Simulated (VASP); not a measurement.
# ZnS (Wurtzite-2H) (P6_3mc) in VASP: a series of runs, part 2 of 2

VASP 6.6.1. Earlier steps stand in the parts before.

## (3) Band structure, HSE03

File POSCAR:

```
ZnS
1.0
    3.8110000000      0.0000000000      0.0000000000
   -1.9055000000      3.3004228138      0.0000000000
    0.0000000000      0.0000000000      6.2340000000
Zn S
2 2
Direct
    0.6666666667      0.3333333333      0.5000000000
    0.3333333333      0.6666666667      0.0000000000
    0.6666666667      0.3333333333      0.8850000000
    0.3333333333      0.6666666667      0.3850000000
```

File INCAR.step1:

```
SYSTEM = ZnS
ALGO = Normal
EDIFF = 1E-5
ENCUT = 520
GGA = PE
ISIF = 2
ISMEAR = 0
KPAR = 4
LASPH = .TRUE.
LCHARG = .FALSE.
LREAL = .FALSE.
LWAVE = .TRUE.
NELM = 60
PREC = Accurate
SIGMA = 0.02
```

File INCAR.step2:

```
SYSTEM = ZnS
ALGO = Normal
EDIFF = 1E-7
ENCUT = 520
GGA = PE
HFSCREEN = 0.3
ISIF = 2
ISMEAR = 0
ISTART = 1
KPAR = 4
LASPH = .TRUE.
LCHARG = .FALSE.
LHFCALC = .TRUE.
LREAL = .FALSE.
LWAVE = .FALSE.
NELM = 60
PREC = Accurate
PRECFOCK = Fast
SIGMA = 0.02
```

File KPOINTS:

```
k-points
0
G
  6 6 4
  0 0 0
```

File KPOINTS_OPT:

```
path GMKGALHA,LM,KH
8
line-mode
reciprocal
 0.0000000000  0.0000000000  0.0000000000  G
 0.5000000000  0.0000000000  0.0000000000  M

 0.5000000000  0.0000000000  0.0000000000  M
 0.3333333333  0.3333333333  0.0000000000  K

 0.3333333333  0.3333333333  0.0000000000  K
 0.0000000000  0.0000000000  0.0000000000  G

 0.0000000000  0.0000000000  0.0000000000  G
 0.0000000000  0.0000000000  0.5000000000  A

 0.0000000000  0.0000000000  0.5000000000  A
 0.5000000000  0.0000000000  0.5000000000  L

 0.5000000000  0.0000000000  0.5000000000  L
 0.3333333333  0.3333333333  0.5000000000  H

 0.3333333333  0.3333333333  0.5000000000  H
 0.0000000000  0.0000000000  0.5000000000  A

 0.5000000000  0.0000000000  0.5000000000  L
 0.5000000000  0.0000000000  0.0000000000  M

 0.3333333333  0.3333333333  0.0000000000  K
 0.3333333333  0.3333333333  0.5000000000  H
```

Potentials or basis: VASP PAW PBE potentials, release 64 (Zn, S).

The run is started by

```sh
$ cat potpaw_PBE.64/Zn/POTCAR potpaw_PBE.64/S/POTCAR > POTCAR
$ cp INCAR.step1 INCAR
$ mpirun -np 4 vasp_std > vasp.out
$ cp INCAR.step2 INCAR
$ mpirun -np 4 vasp_std > vasp.out
```

OUTCAR:

```text
SYSTEM = ZnS
   EDIFF = 1E-7
   ENCUT = 520
   GGA = PE
   HFSCREEN = 0.3
   ISIF = 2
   ISMEAR = 0
   ISTART = 1
   LASPH = .TRUE.
   LHFCALC = .TRUE.
   LREAL = .FALSE.
   NELM = 60
   PREC = Accurate
   PRECFOCK = Fast

 ion  position               nearest neighbor table
   1  0.667  0.333  0.500-   4 2.31   4 2.31   4 2.31   3 2.40
   2  0.333  0.667  0.000-   3 2.31   3 2.31   3 2.31   4 2.40
   3  0.667  0.333  0.885-   2 2.31   2 2.31   2 2.31   1 2.40
   4  0.333  0.667  0.385-   1 2.31   1 2.31   1 2.31   2 2.40

  LATTYP: Found a hexagonal cell.
 ALAT       =     3.8110000000
 C/A-ratio  =     1.6357911309

  Lattice vectors:

 A1 = (   3.8110000000,   0.0000000000,   0.0000000000)
 A2 = (  -1.9055000000,   3.3004228138,   0.0000000000)
 A3 = (   0.0000000000,   0.0000000000,   6.2340000000)

Analysis of symmetry for initial positions (statically):
=====================================================================
 Subroutine PRICEL returns:
[... 178 lines left out ...]
  free energy    TOTEN  =       -16.26851130 eV

  energy without entropy =      -16.26851130  energy(sigma->0) =      -16.26851130

 E-fermi :   1.7168     XC(G=0):  -8.1300

 val. band max:        1.5707092421   @ k =   0.0000   0.0000   0.0000
 cond. band min:       4.8227484173   @ k =   0.0000   0.0000   0.0000
 fundamental gap:      3.2520391753
 Fermi energy:         1.7167736932

 k-point     1 :       0.0000    0.0000    0.0000
  band No.  band energies     occupation
      1     -12.7422      2.00000
      2     -11.7652      2.00000
      3      -6.2480      2.00000
      4      -6.2480      2.00000
      5      -6.1946      2.00000
      6      -6.1847      2.00000
[... 514 lines left out ...]
     21       8.9422      0.00000
     22       8.9422      0.00000

------------------------ aborting loop because EDIFF is reached ----------------------------------------

  FORCE on cell =-STRESS in cart. coord.  units (eV):
  Direction    XX          YY          ZZ          XY          YZ          ZX
  --------------------------------------------------------------------------------------
  -------------------------------------------------------------------------------------
  Total        1.2816880      1.2816880      0.1781073      0.0000000      0.0000000      0.0000000
  in kB       26.1889197     26.1889197      3.6392917      0.0000000      0.0000000      0.0000000
  external PRESSURE =      18.6723770 kB  Pullay stress =       0.0000000 kB

 VOLUME and BASIS-vectors are now :
 -----------------------------------------------------------------------------
  energy-cutoff  :      520.00
  volume of cell :       78.41
      direct lattice vectors                 reciprocal lattice vectors
     3.811000000  0.000000000  0.000000000     0.262398321  0.151495741  0.000000000
    -1.905500000  3.300422814  0.000000000     0.000000000  0.302991482  0.000000000
     0.000000000  0.000000000  6.234000000     0.000000000  0.000000000  0.160410651

 POSITION                                       TOTAL-FORCE (eV/Angst)
 -----------------------------------------------------------------------------------
      1.90550      1.10014      3.11700        -0.000000      0.000000      0.328436
     -0.00000      2.20028      0.00000         0.000000     -0.000000      0.328436
      1.90550      1.10014      5.51709         0.000000      0.000000     -0.328436
     -0.00000      2.20028      2.40009         0.000000     -0.000000     -0.328436
 -----------------------------------------------------------------------------------
    total drift:                                0.000001     -0.000002      0.000138

  FREE ENERGIE OF THE ION-ELECTRON SYSTEM (eV)
  ---------------------------------------------------
  free  energy   TOTEN  =       -16.2685112956 eV

  energy  without entropy=      -16.2685112956  energy(sigma->0) =      -16.26851130
```

OUTCAR.step1:

```text
SYSTEM = ZnS
   EDIFF = 1E-5
   ENCUT = 520
   GGA = PE
   ISIF = 2
   ISMEAR = 0
[... 751 lines left out ...]
      1.90550      1.10014      3.11700        -0.000000      0.000000      0.323804
     -0.00000      2.20028      0.00000         0.000000      0.000000      0.323804
      1.90550      1.10014      5.51709        -0.000000      0.000000     -0.323804
     -0.00000      2.20028      2.40009        -0.000000      0.000000     -0.323804
 -----------------------------------------------------------------------------------
    total drift:                               -0.000000     -0.000000      0.001635

  FREE ENERGIE OF THE ION-ELECTRON SYSTEM (eV)
  ---------------------------------------------------
  free  energy   TOTEN  =       -13.6507565117 eV

  energy  without entropy=      -13.6507565117  energy(sigma->0) =      -13.65075651
```

Wall time 1.8 h (4 MPI ranks of AMD EPYC 7R13 (Zen 3), shared host); peak memory 0.43 GiB.

What came out:

```yaml
Free_energy: -16.2685 eV
Pressure: 1.9 GPa
Largest_force: 0.328 eV/Å
Band_gap_on_the_k_mesh: 3.25 eV, direct
Band_gap_along_the_path: 3.25 eV, direct
```

Forces in eV/Å, atoms in the order of the input:
```
Zn   0.000  0.000  0.328
Zn   0.000  0.000  0.328
S    0.000  0.000 -0.328
S    0.000  0.000 -0.328
```

Stress tensor (GPa, compression positive):
```
2.62 0.00 0.00
0.00 2.62 0.00
0.00 0.00 0.36
```

Levels at the corners of the path, in eV from the valence-band top:
```tsv
point	band 15	band 16	band 17	band 18	band 19	band 20	band 21	band 22
Γ	-0.93	-0.03	-0.03	0.00	3.25	4.00	7.33	7.34
M	-3.33	-2.37	-1.65	-1.04	4.50	5.31	6.02	8.14
M	-3.33	-2.37	-1.65	-1.04	4.50	5.31	6.02	8.15
K	-4.09	-2.37	-2.35	-2.35	5.25	7.15	7.15	8.87
K	-4.09	-2.37	-2.35	-2.35	5.25	7.15	7.15	8.85
Γ	-0.93	-0.03	-0.03	0.00	3.25	4.00	7.33	7.34
Γ	-0.93	-0.03	-0.03	0.00	3.25	4.00	7.33	7.36
A	-0.49	-0.49	-0.49	-0.49	4.55	4.55	7.77	7.79
A	-0.49	-0.49	-0.49	-0.49	4.55	4.55	7.77	7.78
L	-1.76	-1.76	-1.61	-1.61	4.52	4.52	6.09	6.09
L	-1.76	-1.76	-1.61	-1.61	4.52	4.52	6.09	6.09
H	-3.31	-3.31	-1.32	-1.32	5.53	5.53	7.37	7.37
H	-3.31	-3.31	-1.32	-1.32	5.53	5.53	7.37	7.37
A	-0.49	-0.49	-0.49	-0.49	4.55	4.55	7.77	7.78
L	-1.76	-1.76	-1.61	-1.61	4.52	4.52	6.09	6.09
M	-3.33	-2.37	-1.65	-1.04	4.50	5.31	6.02	8.15
K	-4.09	-2.37	-2.35	-2.35	5.25	7.15	7.15	8.85
H	-3.31	-3.31	-1.32	-1.32	5.53	5.53	7.37	7.37
```

Caveat: the PAW data sets were made with another functional, which shifts forces and pressure a little.

## (4) Band structure, PBE0

POSCAR is that of step 3.

INCAR.step1 is that of step 3.

Changes to INCAR.step2 since step 3:

```diff
@@ -1,2 +1,3 @@
 SYSTEM = ZnS
+AEXX = 0.25
 ALGO = Normal
@@ -5,3 +6,3 @@
 GGA = PE
-HFSCREEN = 0.3
+HFRCUT = -1
 ISIF = 2
```

KPOINTS is that of step 3.

KPOINTS_OPT is that of step 3.

Potentials or basis: VASP PAW PBE potentials, release 64 (Zn, S).

The run is started by

```sh
$ cat potpaw_PBE.64/Zn/POTCAR potpaw_PBE.64/S/POTCAR > POTCAR
$ cp INCAR.step1 INCAR
$ mpirun -np 4 vasp_std > vasp.out
$ cp INCAR.step2 INCAR
$ mpirun -np 4 vasp_std > vasp.out
```

OUTCAR:

```text
SYSTEM = ZnS
   AEXX = 0.25
   EDIFF = 1E-7
   ENCUT = 520
   GGA = PE
   ISIF = 2
   ISMEAR = 0
   ISTART = 1
   LASPH = .TRUE.
   LHFCALC = .TRUE.
   LREAL = .FALSE.
   NELM = 60
   PREC = Accurate
   PRECFOCK = Fast

 ion  position               nearest neighbor table
   1  0.667  0.333  0.500-   4 2.31   4 2.31   4 2.31   3 2.40
   2  0.333  0.667  0.000-   3 2.31   3 2.31   3 2.31   4 2.40
   3  0.667  0.333  0.885-   2 2.31   2 2.31   2 2.31   1 2.40
   4  0.333  0.667  0.385-   1 2.31   1 2.31   1 2.31   2 2.40

  LATTYP: Found a hexagonal cell.
 ALAT       =     3.8110000000
 C/A-ratio  =     1.6357911309

  Lattice vectors:

 A1 = (   3.8110000000,   0.0000000000,   0.0000000000)
 A2 = (  -1.9055000000,   3.3004228138,   0.0000000000)
 A3 = (   0.0000000000,   0.0000000000,   6.2340000000)

Analysis of symmetry for initial positions (statically):
=====================================================================
 Subroutine PRICEL returns:
 Original cell was already a primitive cell.

 Routine SETGRP: Setting up the symmetry group for a
 hexagonal supercell.
[... 175 lines left out ...]

  energy without entropy =      -17.82343673  energy(sigma->0) =      -17.82343673

 E-fermi :   1.2415     XC(G=0):  -7.6079

 val. band max:        1.0900886039   @ k =   0.0000   0.0000   0.0000
 cond. band min:       5.2122073950   @ k =   0.0000   0.0000   0.0000
 fundamental gap:      4.1221187910
 Fermi energy:         1.2414579852

 k-point     1 :       0.0000    0.0000    0.0000
  band No.  band energies     occupation
      1     -13.3781      2.00000
      2     -12.3903      2.00000
      3      -6.8555      2.00000
      4      -6.8555      2.00000
      5      -6.8026      2.00000
      6      -6.7920      2.00000
[... 514 lines left out ...]
     21       9.4011      0.00000
     22       9.4011      0.00000

------------------------ aborting loop because EDIFF is reached ----------------------------------------

  FORCE on cell =-STRESS in cart. coord.  units (eV):
  Direction    XX          YY          ZZ          XY          YZ          ZX
  --------------------------------------------------------------------------------------
  -------------------------------------------------------------------------------------
  Total        1.0831004      1.0831004     -0.0015864      0.0000000      0.0000000      0.0000000
  in kB       22.1311491     22.1311491     -0.0324145      0.0000000      0.0000000      0.0000000
  external PRESSURE =      14.7432946 kB  Pullay stress =       0.0000000 kB

 VOLUME and BASIS-vectors are now :
 -----------------------------------------------------------------------------
  energy-cutoff  :      520.00
  volume of cell :       78.41
      direct lattice vectors                 reciprocal lattice vectors
     3.811000000  0.000000000  0.000000000     0.262398321  0.151495741  0.000000000
    -1.905500000  3.300422814  0.000000000     0.000000000  0.302991482  0.000000000
     0.000000000  0.000000000  6.234000000     0.000000000  0.000000000  0.160410651

 POSITION                                       TOTAL-FORCE (eV/Angst)
 -----------------------------------------------------------------------------------
      1.90550      1.10014      3.11700        -0.000000     -0.000000      0.328426
     -0.00000      2.20028      0.00000         0.000000      0.000000      0.328426
      1.90550      1.10014      5.51709         0.000000      0.000000     -0.328426
     -0.00000      2.20028      2.40009         0.000000      0.000000     -0.328426
 -----------------------------------------------------------------------------------
    total drift:                                0.000001     -0.000002      0.000427

  FREE ENERGIE OF THE ION-ELECTRON SYSTEM (eV)
  ---------------------------------------------------
  free  energy   TOTEN  =       -17.8234367293 eV

  energy  without entropy=      -17.8234367293  energy(sigma->0) =      -17.82343673
```

OSZICAR.step1:

```text
N       E                     dE             d eps       ncg     rms          rms(c)
DAV:   1     0.239384261419E+03    0.23938E+03   -0.17597E+04   924   0.197E+03
DAV:   2     0.874999901914E+01   -0.23063E+03   -0.22476E+03   948   0.380E+02
DAV:   3    -0.139522780066E+02   -0.22702E+02   -0.22612E+02  1110   0.120E+02
DAV:   4    -0.145011119797E+02   -0.54883E+00   -0.54825E+00  1068   0.191E+01
DAV:   5    -0.145111882423E+02   -0.10076E-01   -0.10075E-01  1144   0.258E+00    0.993E+00
DAV:   6    -0.136359057192E+02    0.87528E+00   -0.20596E+00  1460   0.438E+01    0.776E+00
DAV:   7    -0.136683247157E+02   -0.32419E-01   -0.20099E+00   996   0.821E+00    0.337E+00
DAV:   8    -0.136495648647E+02    0.18760E-01   -0.11890E-01  1248   0.477E+00    0.115E+00
DAV:   9    -0.136503700880E+02   -0.80522E-03   -0.21646E-02  1244   0.267E+00    0.291E-01
DAV:  10    -0.136505173218E+02   -0.14723E-03   -0.14059E-03  1068   0.453E-01    0.181E-01
DAV:  11    -0.136507600758E+02   -0.24275E-03   -0.38955E-04  1026   0.138E-01    0.100E-01
DAV:  12    -0.136507565117E+02    0.35641E-05   -0.23953E-05   874   0.886E-02
   1 F= -.13650757E+02 E0= -.13650757E+02  d E =-.731709E-12
```

It took 1.9 h on 4 MPI ranks of AMD EPYC 7R13 (Zen 3), shared host; peak memory 0.33 GiB.

Results:

- Free energy: -17.8234 eV
- Pressure: 1.5 GPa
- Largest force: 0.328 eV/Å
- Band gap on the k mesh: 4.12 eV, direct
- Band gap along the path: 4.12 eV, direct

Forces in eV/Å, atoms in the order of the input:
```
Zn   0.000  0.000  0.328
Zn   0.000  0.000  0.328
S    0.000  0.000 -0.328
S    0.000  0.000 -0.328
```

Levels at the corners of the path, in eV from the valence-band top:
```csv
point,band 14,band 15,band 16,band 17,band 18,band 19,band 20,band 21,band 22
Γ,-0.96,-0.96,-0.04,-0.04,0.00,4.12,4.91,8.28,8.30
M,-4.59,-3.43,-2.44,-1.70,-1.08,5.42,6.25,6.94,9.10
M,-4.59,-3.43,-2.44,-1.70,-1.08,5.42,6.25,6.94,9.11
K,-4.70,-4.21,-2.44,-2.42,-2.42,6.15,8.13,8.13,9.82
K,-4.70,-4.21,-2.44,-2.42,-2.42,6.15,8.13,8.13,9.80
Γ,-0.96,-0.96,-0.04,-0.04,0.00,4.12,4.91,8.28,8.30
Γ,-0.96,-0.96,-0.04,-0.04,0.00,4.12,4.91,8.28,8.33
A,-3.04,-0.52,-0.52,-0.52,-0.52,5.47,5.47,8.72,8.75
A,-3.04,-0.52,-0.52,-0.52,-0.52,5.47,5.47,8.73,8.74
L,-5.42,-1.81,-1.81,-1.66,-1.66,5.43,5.43,7.03,7.03
L,-5.42,-1.81,-1.81,-1.66,-1.66,5.43,5.43,7.03,7.03
H,-5.20,-3.41,-3.41,-1.35,-1.35,6.46,6.46,8.31,8.31
H,-5.20,-3.41,-3.41,-1.35,-1.35,6.46,6.46,8.31,8.31
A,-3.04,-0.52,-0.52,-0.52,-0.52,5.47,5.47,8.73,8.74
L,-5.42,-1.81,-1.81,-1.66,-1.66,5.43,5.43,7.03,7.03
M,-4.59,-3.43,-2.44,-1.70,-1.08,5.42,6.25,6.94,9.12
K,-4.70,-4.21,-2.44,-2.42,-2.42,6.15,8.13,8.13,9.81
H,-5.20,-3.41,-3.41,-1.35,-1.35,6.46,6.46,8.31,8.31
```

Caveat: the PAW data sets were made with another functional, which shifts forces and pressure a little.

## (5) Overview

| level | screening parameter | exchange at q = 0 | gap on the mesh (eV) | pressure (GPa) | largest force (eV/Å) |
| --- | --- | --- | --- | --- | --- |
| HSE06 | 0.2 1/A | - | 3.47 | 1.7 | 0.33 |
| HSE03 | - | - | 3.25 | 1.9 | 0.33 |
| PBE0 | - | truncated | 4.12 | 1.5 | 0.33 |

Alike in all rows: task band structure; potentials or basis VASP PAW PBE potentials, release 64 (Zn, S); no spin polarisation; cell as given; k mesh 6 × 6 × 4; cutoff (eV) 520; smearing gaussian 0.02 eV.

On the cell as given the gap runs from 3.25 eV (HSE03) to 4.12 eV (PBE0). The pressure there spans 1.5 GPa (PBE0) to 1.9 GPa (HSE03); a positive pressure means that this level wants a larger cell, a negative one a smaller.

Caveats: the PAW data sets were made with another functional, which shifts forces and pressure a little.

Total energies depend on the potentials used, so only differences within one code and one set of settings carry meaning.

## (6) Against experiment

Step 2. Measured gap of ZnS: 3.911 eV (direct; 4 K; a printed reference work, monograph). This calculation gives 3.47 eV (-0.44 eV). The value is that of HSE06, without temperature or zero-point motion.

Step 3. A measured gap of ZnS is 3.911 eV (direct; 4 K; a printed reference work, monograph); the calculated 3.25 eV misses it by -0.66 eV. The value is that of HSE03, without temperature or zero-point motion.

Step 4. Against the measured gap of ZnS, 3.911 eV (direct; 4 K; a printed reference work, monograph), the calculated 4.12 eV is off by +0.21 eV. The value is that of PBE0, without temperature or zero-point motion.
